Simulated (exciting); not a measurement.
# ThP (Fm-3m) in exciting: reference runs

Reference runs on ThP: the cell as given.

Everything below comes from runs of exciting sodium. Logs are shortened: lines on timing, memory, paths and dates and some standing lists are left out, and cuts for length are marked.

## (1) Starting point

It takes space group Fm-3m (No. 225, cubic). Conventional cell: a = 5.824 Å, b = 5.824 Å, c = 5.824 Å, α = 90.00°, β = 90.00°, γ = 90.00°. Th (site symmetry m-3m) is surrounded by 6 P at 2.91 Å. P (site symmetry m-3m) is surrounded by 6 Th at 2.91 Å.

## (2) Single point, PBEsol

Contents of input.xml:

```xml
<input>
  <title>ThP</title>
  <structure speciespath="./" tshift="false">
    <crystal scale="1">
      <basevect>0.000000000000 5.502882474910 5.502882474910</basevect>
      <basevect>5.502882474910 0.000000000000 5.502882474910</basevect>
      <basevect>5.502882474910 5.502882474910 0.000000000000</basevect>
    </crystal>
    <species speciesfile="Th.xml" rmt="2.3">
      <atom coord="0.500000000000 0.500000000000 0.500000000000"/>
    </species>
    <species speciesfile="P.xml" rmt="2">
      <atom coord="0.000000000000 0.000000000000 0.000000000000"/>
    </species>
  </structure>
  <groundstate do="fromscratch" ngridk="8 8 8" rgkmax="8.3" gmaxvr="14" lmaxapw="10" lmaxmat="10" lmaxvr="8" xctype="GGA_PBE_SOL" stype="Fermi Dirac" swidth="0.00183747" nempty="16" ValenceRelativity="iora*" epsengy="1e-05" epspot="1e-05" maxscl="60" tforce="true" outputlevel="normal"/>
</input>
```

Potentials or basis: all-electron LAPW+lo, shipped species files, valence relativity iora*.

The run is started by

```
$ OMP_NUM_THREADS=1 exciting_smp
```

INFO.OUT:

```text
================================================================================
EXCITING SODIUM started
All units are atomic (Hartree, Bohr, etc.)
================================================================================

********************************************************************************
* Ground-state run starting from atomic densities                              *
********************************************************************************

++++++++++++++++++++++++++++++++++++++++++++++++++++++++++++++++++++++++++++++++
+ Starting initialization                                                      +
++++++++++++++++++++++++++++++++++++++++++++++++++++++++++++++++++++++++++++++++

 Lattice vectors (cartesian) :
      0.0000000000      5.5028824749      5.5028824749
      5.5028824749      0.0000000000      5.5028824749
      5.5028824749      5.5028824749      0.0000000000

 Reciprocal lattice vectors (cartesian) :
     -0.5708994637      0.5708994637      0.5708994637
      0.5708994637     -0.5708994637      0.5708994637
      0.5708994637      0.5708994637     -0.5708994637

 Unit cell volume                           :     333.2734434299
 Brillouin zone volume                      :       0.7442843657

 Species :    1 (Th)
     parameters loaded from                 :    Th.xml
     name                                   :    thorium
     nuclear charge                         :     -90.00000000
     electronic charge                      :      90.00000000
     atomic mass                            :  422979.58060000
     muffin-tin radius                      :       2.30000000
     # of radial points in muffin-tin       :     500

     atomic positions (lattice) :
       1 :   0.50000000  0.50000000  0.50000000

 Species :    2 (P)
     parameters loaded from                 :    P.xml
     name                                   :    phosphorus
     nuclear charge                         :     -15.00000000
     electronic charge                      :      15.00000000
     atomic mass                            :   56461.71408000
     muffin-tin radius                      :       2.00000000
     # of radial points in muffin-tin       :     300

     atomic positions (lattice) :
       1 :   0.00000000  0.00000000  0.00000000

 Total number of atoms per unit cell        :       2

 Spin treatment                             :    spin-unpolarised

 Number of Bravais lattice symmetries       :      48
 Number of crystal symmetries               :      48

 k-point grid                               :       8    8    8
 Total number of k-points                   :      29
 k-point set is reduced with crystal symmetries

 R^MT_min * |G+k|_max (rgkmax)              :       8.30000000
 Species with R^MT_min                      :       2 (P)
 Maximum |G+k| for APW functions            :       4.15000000
 Maximum |G| for potential and density      :      14.00000000

 G-vector grid sizes                        :      36    36    36
 Total number of G-vectors                  :   15473

 Maximum angular momentum used for
     APW functions                          :      10
     computing H and O matrix elements      :      10
     potential and density                  :       8
     inner part of muffin-tin               :       2

 Total nuclear charge                       :    -105.00000000
 Total electronic charge                    :     105.00000000
 Total core charge                          :      78.00000000
 Total valence charge                       :      27.00000000

 Number of empty states                     :      16
 Total number of valence states             :      30

 Maximum Hamiltonian size                   :     437
 Maximum number of plane-waves              :     415
 Total number of local-orbitals             :      22

 Exchange-correlation type                  :      22
     PBEsol, Phys. Rev. Lett. 100, 136406 (2008)
     Generalised gradient approximation (GGA)

 Smearing scheme                            :    Fermi-Dirac
 Smearing width                             :       0.00183747

 Using multisecant Broyden potential mixing

++++++++++++++++++++++++++++++++++++++++++++++++++++++++++++++++++++++++++++++++
+ Ending initialization                                                        +
++++++++++++++++++++++++++++++++++++++++++++++++++++++++++++++++++++++++++++++++

********************************************************************************
* Groundstate module started                                                   *
********************************************************************************
 Output level for this task is set to normal

++++++++++++++++++++++++++++++++++++++++++++++++++++++++++++++++++++++++++++++++
+ Self-consistent loop started                                                 +
++++++++++++++++++++++++++++++++++++++++++++++++++++++++++++++++++++++++++++++++
 Density and potential initialised from atomic data

++++++++++++++++++++++++++++++++++++++++++++++++++++++++++++++++++++++++++++++++
+ SCF iteration number :    1                                                  +
++++++++++++++++++++++++++++++++++++++++++++++++++++++++++++++++++++++++++++++++
 Total energy                               :    -26865.94149345
 _______________________________________________________________
 Fermi energy                               :         0.41426578
 Kinetic energy                             :     32517.33936850
 Coulomb energy                             :    -58907.47003122
 Exchange energy                            :      -468.84177095
 Correlation energy                         :        -6.96905978

 DOS at Fermi energy (states/Ha/cell)       :        38.88865715

 Electron charges :
     core                                   :        78.00000000
     core leakage                           :         0.00131811
     valence                                :        27.00000000
     interstitial                           :         6.71584135
     charge in muffin-tin spheres :
                  atom     1    Th          :        85.23778129
                  atom     2     P          :        13.04637736
     total charge in muffin-tins            :        98.28415865
     total charge                           :       105.00000000

++++++++++++++++++++++++++++++++++++++++++++++++++++++++++++++++++++++++++++++++
+ SCF iteration number :    2                                                  +
++++++++++++++++++++++++++++++++++++++++++++++++++++++++++++++++++++++++++++++++
 Total energy                               :    -26871.27848027
 _______________________________________________________________
 Fermi energy                               :         0.41500222
 Kinetic energy                             :     32513.28496038
 Coulomb energy                             :    -58908.72666757
 Exchange energy                            :      -468.86486654
 Correlation energy                         :        -6.97190654

 DOS at Fermi energy (states/Ha/cell)       :        43.44336202

 Electron charges :
     core                                   :        78.00000000
     core leakage                           :         0.00133204
     valence                                :        27.00000000
     interstitial                           :         6.76380278
     charge in muffin-tin spheres :
                  atom     1    Th          :        85.33722545
                  atom     2     P          :        12.89897177
     total charge in muffin-tins            :        98.23619722
     total charge                           :       105.00000000
[... 354 lines left out ...]
++++++++++++++++++++++++++++++++++++++++++++++++++++++++++++++++++++++++++++++++
+ SCF iteration number :   15                                                  +
++++++++++++++++++++++++++++++++++++++++++++++++++++++++++++++++++++++++++++++++
 Total energy                               :    -26871.60349230
 _______________________________________________________________
 Fermi energy                               :         0.42463757
 Kinetic energy                             :     32513.24656400
 Coulomb energy                             :    -58909.01516951
 Exchange energy                            :      -468.86159476
 Correlation energy                         :        -6.97329202

 DOS at Fermi energy (states/Ha/cell)       :        45.90817548

 Electron charges :
     core                                   :        78.00000000
     core leakage                           :         0.00132075
     valence                                :        27.00000000
     interstitial                           :         6.80102007
     charge in muffin-tin spheres :
                  atom     1    Th          :        85.37663274
                  atom     2     P          :        12.82234719
     total charge in muffin-tins            :        98.19897993
     total charge                           :       105.00000000

 RMS change in effective potential (target) :  0.636596E-09  ( 0.100000E-04)
 Absolute change in total energy   (target) :  0.932829E-06  ( 0.100000E-04)
 Charge distance                   (target) :  0.206923E-09  ( 0.100000E-04)
 Abs. change in max-nonIBS-force   (target) :   0.00000      ( 0.500000E-04)

++++++++++++++++++++++++++++++++++++++++++++++++++++++++++++++++++++++++++++++++
| Convergency criteria checked for the last 2 iterations                       +
| Convergence targets achieved. Performing final SCF iteration                 +
++++++++++++++++++++++++++++++++++++++++++++++++++++++++++++++++++++++++++++++++
 Total energy                               :    -26871.60349200
 _______________________________________________________________
 Fermi energy                               :         0.42463757
 Kinetic energy                             :     32513.24656416
 Coulomb energy                             :    -58909.01516938
 Exchange energy                            :      -468.86159476
 Correlation energy                         :        -6.97329202

 DOS at Fermi energy (states/Ha/cell)       :        45.90817538

 Electron charges :
     core                                   :        78.00000000
     core leakage                           :         0.00132075
     valence                                :        27.00000000
     interstitial                           :         6.80102007
     charge in muffin-tin spheres :
                  atom     1    Th          :        85.37663274
                  atom     2     P          :        12.82234720
     total charge in muffin-tins            :        98.19897993
     total charge                           :       105.00000000

++++++++++++++++++++++++++++++++++++++++++++++++++++++++++++++++++++++++++++++++
+ Self-consistent loop stopped                                                 +
++++++++++++++++++++++++++++++++++++++++++++++++++++++++++++++++++++++++++++++++
 STATE.OUT is written

--------------------------------------------------------------------------------
- Writing atomic positions and forces                                          -
--------------------------------------------------------------------------------

 Atomic positions (lattice) :
 atom     1  Th  :     0.50000000    0.50000000    0.50000000
 atom     2   P  :     0.00000000    0.00000000    0.00000000

 Total atomic forces including IBS (cartesian) :
 atom     1  Th  :    -0.00000000   -0.00000000   -0.00000000
 atom     2   P  :     0.00000000    0.00000000    0.00000000

 Atomic force components including IBS (cartesian) :
 atom     1  Th  :     0.00000000   -0.00000000   -0.00000000   HF force
                 :     0.00000000   -0.00000000   -0.00000000   core correction
                 :    -0.00000000   -0.00000000    0.00000000   IBS correction
 atom     2   P  :    -0.00000000    0.00000000    0.00000000   HF force
                 :    -0.00000000    0.00000000    0.00000000   core correction
                 :     0.00000000    0.00000000   -0.00000000   IBS correction

********************************************************************************
* Groundstate module stopped                                                   *
********************************************************************************

--------------------------------------------------------------------------------
- CAUTION! Warnings have been written in file WARNING.OUT !                    -
--------------------------------------------------------------------------------
================================================================================
| EXCITING SODIUM stopped                                                      =
================================================================================
```

Run time: 2.2 min. Hardware: 1 thread of Arm Neoverse V1, shared host; peak memory 0.14 GiB.

Results:

```yaml
Free_energy: -731213.5951 eV
Band_gap_on_the_k_mesh: none (metal or under the smearing width)
All_electrons_inside_the_program's_atomic_spheres: Th 85.38; P 12.82 (radii Th 2.3, P 2.0 bohr)
```

Levels at points of the mesh, in eV from the Fermi level:
```
           k point  band 9  band 10  band 11  band 12  band 13  band 14  band 15  band 16  band 17  band 18
(0.00, 0.00, 0.00)  -17.16   -11.03    -1.62    -1.62    -1.62     0.16     0.16     0.16     1.31     1.31
(0.50, 0.00, 0.00)  -17.24    -8.69    -5.19    -3.41    -3.41     1.07     1.65     1.65     2.46     2.46
(0.50, 0.50, 0.00)  -17.48   -10.46    -2.06    -1.76    -1.49    -1.49     2.06     2.15     2.40     2.40
```

Caveat: the log's total energy holds no entropy term; the free energy is that total less TS from the occupations; spin-orbit coupling is left out, which moves the levels of the heavy elements.
